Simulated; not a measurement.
**HfTe2 under changes of volume**

One of the cells (32.358 Å³/atom); the others are scaled copies at fixed shape and fractional positions:

```
Hf Te
1.0
     3.99240    0.00000    0.00000
    -1.99620    3.45752    0.00000
     0.00000    0.00000    7.03236
Hf Te
1 2
Direct
  0.00000 0.00000 0.00000
  0.66667 0.33333 0.75270
  0.33333 0.66667 0.24730
```

The cell is a database's computed one.

- Program: an electronic-structure code
- Functional: PBE
- Potentials or basis: PseudoDojo standard (PBE files)
- Cutoff: 1088 eV
- Density cutoff: 4354 eV
- k mesh: 8 × 8 × 4
- Occupations: fermi-dirac, width 0.1 eV
- Spin: spin-orbit coupling, no magnetisation

| volume (Å³/atom) | energy over the lowest point (meV/atom) | pressure (GPa) | largest force (eV/Å) |
| --- | --- | --- | --- |
| 30.416 | 33.21 | 4.9 | 0.936 |
| 31.063 | 16.59 | 3.3 | 0.682 |
| 31.711 | ? | ? | ? |
| 32.358 | 0.51 | 0.7 | 0.227 |
| 33.005 | 0.00 | -0.5 | 0.023 |
| 33.652 | 3.89 | -1.5 | 0.167 |
| 34.299 | 11.78 | -2.4 | 0.344 |

Task: What does the run at 31.711 Å³/atom give?

Result: Energy over the lowest point 5.87 meV/atom; pressure 1.9 GPa; largest force 0.446 eV/Å.

Worked out: A Birch-Murnaghan fit of order 3 (a polynomial in V^(-2/3)) to the other rows has its minimum at 32.75 Å³/atom with B0 = V·E''(V) = 57 GPa and B' = 3.9 at fixed shape and positions, which overstates the stiffness. It gives 5.87 meV/atom at 31.711 Å³/atom, against the run's 5.87, and -dE/dV = 2.0 GPa, against 1.9.

Energies are extrapolated to zero smearing.

Caveats: this functional lacks dispersion, which binds the layers, so the pressure and a relaxed spacing across them are unreliable.

Timing: 7 timed runs behind this (PBE single point with spin-orbit coupling; inputs of 3 atoms) took 70 s to 2 min of wall time each (median 82 s), on 2 threads of Intel Xeon Platinum 8175M (Skylake/Cascade Lake). Launch command: `dft run input.yaml --threads 2 --pin off --max-ram 5120MiB --backend cpu --events-out ev --progress --plain --runs-dir out`. The hosts were shared with other jobs. The program was a development build.
